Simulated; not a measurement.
LaSe:

```xyz
2
Lattice="0.0000 3.0300 3.0300 3.0300 0.0000 3.0300 3.0300 3.0300 0.0000" Properties=species:S:1:pos:R:3 pbc="T T T"
La    0.0000    0.0000    0.0000
Se    3.0300    3.0300    3.0300
```

Base run:

```yaml
Program: an electronic-structure code
Functional: RPBE
Potentials_or_basis: built-in PAW
Cutoff: "420 eV (not typed: the program's choice for these potentials)"
k_mesh: 8 × 8 × 8
Occupations: fermi-dirac, width 0.05 eV
Spin: no spin polarisation
```

Its results: band gap on the k mesh none (metal or under the smearing width); pressure 3.5 GPa.

Q: After a change of settings the same cell gave: band gap on the k mesh none (metal or under the smearing width); pressure 3.0 GPa. Which change was it?
A. functional from RPBE to PBEsol
B. functional from RPBE to revPBE
C. functional from RPBE to LDA

A: B.

Caveats: spin-orbit coupling is left out, which moves the levels of the heavy elements; the PAW data sets come from PBE, with cores solved anew for the run's functional, which leaves a small shift of forces and pressure.

Runs at the PBE level aren't shown here.

Wall times with 2 atoms in the input: revPBE band structure, 1.2 s; RPBE band structure, 1.3 s; PBEsol band structure, 1.3 s; LDA band structure, 1.6 s. They ran on 2 threads of Intel Xeon 6975P-C (Granite Rapids). The times give a sense of scale, and aren't a controlled comparison. The hosts were shared, and the program was a development build.
